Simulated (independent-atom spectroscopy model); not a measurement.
Simulated without chemical shifts from Dirac-Slater cross sections, dipole angular factors and TPP-2M paths; analyser transmission is flat. The TPP-2M gap parameter is set to 0, which shortens the paths if the solid is an insulator. Listed are full shells bound by more than 14 eV, with kinetic energy above 150 eV and area above 1 % of the strongest (a doublet is listed only if both partners pass the cuts on binding and kinetic energy, and then whole if its stronger partner passes 1 %); Auger lines and the 2s levels of N, O and F are left out, and shallow levels are bands in real solids. Conditions: photon energy 1486.7 eV, 45° between source and analyser; density 5.783 g/cm³.

Task: Which composition gives this spectrum?

```csv
binding energy (eV),relative intensity
20.1,8.2
21.6,4.3
32.1,15.5
33.3,10.8
38.9,4.4
42.2,9.6
74.1,4.4
95.6,22.0
134.2,48.3
136.0,33.1
153.2,6.0
270.0,61.3
280.3,31.5
358.7,23.6
528.2,100.0
532.0,95.8
537.5,68.6
574.1,43.9
583.8,22.6
696.0,19.0
766.4,47.4
812.7,22.0
940.0,12.6
```

In this model the signal per atom, relative to the largest, is 0.307 for the peak at 270.0, 1.00 for the peak at 528.2, 0.439 for the peak at 574.1, 0.160 for the peak at 532.0.

A. Sr₂Cr₂Sb₂O₅
B. Sr₂Cr₃SbO₅
C. Sr₂Cr₂SbO₄
D. Sr₂CrSbO₆

Result: D. Assignments: 20.1 Sr 4p3/2, 21.6 Sr 4p1/2, 32.1 Sb 4d5/2, 33.3 Sb 4d3/2, 38.9 Sr 4s, 42.2 Cr 3p, 74.1 Cr 3s, 95.6 Sb 4p, 134.2 Sr 3d5/2, 136.0 Sr 3d3/2, 153.2 Sb 4s, 270.0 Sr 3p3/2, 280.3 Sr 3p1/2, 358.7 Sr 3s, 528.2 Sb 3d5/2, 532.0 O 1s, 537.5 Sb 3d3/2, 574.1 Cr 2p3/2, 583.8 Cr 2p1/2, 696.0 Cr 2s, 766.4 Sb 3p3/2, 812.7 Sb 3p1/2, 940.0 Sb 3s. Intensity over signal per atom gives Sr 61.3/0.307 ≈ 200, Sb 100.0/1.00 ≈ 100, Cr 43.9/0.439 ≈ 100, O 95.8/0.160 ≈ 600, in the ratio 2 : 1 : 1 : 6.
